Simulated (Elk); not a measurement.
# Band structure of Mg

```
Mg
1.0
    -1.77276    1.77276    1.77276
     1.77276   -1.77276    1.77276
     1.77276    1.77276   -1.77276
Mg
1
Direct
  0.00000 0.00000 0.00000
```

The cell is the one relaxed in the Materials Project (mp-110), not relaxed further here; entries there can be hypothetical.

These are results of DFT, PBE, all-electron APW+lo, Dirac cores, scalar-relativistic bands (Elk 11.2.3 with local patches), not measurements.

The runs use a Γ-centred 11×11×11 k mesh, Fermi–Dirac smearing of 0.0544 eV, R·Kmax = 8 on the mean sphere radius, lmax = 10, no spin polarisation; Elk's stock basis has no local orbital for empty d or f shells, so empty levels can lie too high; no run of a second program bears this one out, and levels, gaps and moments can depend on Elk's basis and start.

Points in fractions of the reciprocal vectors of this cell: Γ (0, 0, 0), H (0.5, -0.5, 0.5), N (0, 0, 0.5), P (0.25, 0.25, 0.25). The path joins them by straight lines in the order Γ–H–N–Γ–P–H–P–N; legs that retrace an earlier one aren't tabulated. Energies are in eV from the Fermi level.

Task: Is there a gap?

Result: none: bands cross the Fermi level, a metal.

Task: List the levels between -20 and 10 eV at the symmetry points.

Result: 
Γ: -7.08
H: 3.94 (×3), 4.03 (×2), 7.82
N: -1.53, -0.91, 8.89, 9.56
P: 1.20 (×3), 3.19

The Elk run behind this took 21 s of wall time on one thread of Arm Neoverse N1. The command was `OMP_NUM_THREADS=1 elk`. The host was shared, so the time is rough.
